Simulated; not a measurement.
# LaSF

**What was measured.** A cell as deposited of tetragonal LaSF (space group P4/nmm), temperature not stated, from the Crystallography Open Database (2001), has a, c = 4.040, 6.970 Å and 18.96 Å³/atom.

Computed with an electronic-structure code (plane waves, PAW, 420 eV cutoff): PBE, scalar-relativistic, no spin polarisation, 8×8×4 k-mesh, Gaussian smearing of 0.05 eV; PAW files: the program's generated set soft_2.

```yaml
crystal:
  lattice:
    - [4.05661, 0.00000, 0.00000]
    - [0.00000, 4.05661, 0.00000]
    - [0.00000, 0.00000, 7.02577]
  atoms:
    - { symbol: La, position: [0.50000, 0.00000, 0.23169] }
    - { symbol: La, position: [0.00000, 0.50000, 0.76831] }
    - { symbol: S, position: [0.50000, 0.00000, 0.64942] }
    - { symbol: S, position: [0.00000, 0.50000, 0.35058] }
    - { symbol: F, position: [0.00000, 0.00000, 0.00000] }
    - { symbol: F, position: [0.50000, 0.50000, 0.00000] }
```

The chain of runs began from a cell as deposited in COD, expanded in volume.

The geometry was relaxed with PBE and stays fixed; the gap of the first row includes a band path, the others are on their meshes. A negative pressure means that the level wants a smaller cell.

```json
{"level": "PBE", "k-mesh": "8×8×4", "gap (eV)": "1.49", "P (GPa)": "0.0", "f electrons (Löwdin)": "0.25", "rough cost (core-min)": "–"}
{"level": "PBE with spin–orbit coupling", "k-mesh": "8×8×4", "gap (eV)": "1.45", "P (GPa)": "0.0", "f electrons (Löwdin)": "0.25", "rough cost (core-min)": "0.6"}
{"level": "PBEsol", "k-mesh": "8×8×4", "gap (eV)": "1.37", "P (GPa)": "-4.0", "f electrons (Löwdin)": "0.25", "rough cost (core-min)": "0.06"}
{"level": "HSE06", "k-mesh": "4×4×4", "gap (eV)": "2.38", "P (GPa)": "-1.4", "f electrons (Löwdin)": "0.18", "rough cost (core-min)": "1.1"}
{"level": "LDA", "k-mesh": "8×8×4", "gap (eV)": "1.34", "P (GPa)": "-6.7", "f electrons (Löwdin)": "0.26", "rough cost (core-min)": "0.06"}
```

Problem. Give the gap and the pressure for r²SCAN (8×8×4, 500 eV).

Solution. Gap 1.86 eV, pressure -0.9 GPa; cost about 9 core-seconds.

**Reading the ladder.**

To first order a pressure P at this geometry moves the equilibrium volume by ΔV/V ≈ P/B0, with B0 = 91 GPa from PBE's equation of state: r²SCAN −0.85/90.8 = −0.9 %, about 19.1 Å³/atom; PBEsol −4.04/90.8 = −4.4 %, about 18.4 Å³/atom; LDA −6.72/90.8 = −7.4 %, about 17.8 Å³/atom; HSE06 −1.35/90.8 = −1.5 %, about 19.0 Å³/atom (from 19.27). These are estimates, not relaxations, and those over 6 % overshoot where the cell shrinks, since it stiffens.

The database's cell has 18.96 Å³/atom; among these estimates HSE06 comes closest.

The pressures rise from LDA over PBEsol to PBE. The gradient terms favour an uneven density and so weaken the binding; PBEsol's are smaller than PBE's, and LDA has none.

HSE06 widens the gap from 1.49 to 2.38 eV (meshes differ): its quarter of short-range exact exchange removes part of the self-interaction that holds occupied states too high in PBE.

**Against experiment.** PBE gives 4.057, 7.026 Å and 19.27 Å³/atom, +1.6 % in volume (+0.5 % in length) from the database's cell. PBE usually overestimates volumes by a few per cent.

Kohn–Sham gaps of semilocal functionals lie under measured ones, often by a third or more.

The hybrid's mesh is coarser. The hybrid's pressure is less tightly converged. Pressures are a third of the stress tensor's trace; costs are rough, on shared cores (AMD EPYC 9R45 96-Core Processor (Zen 5)).
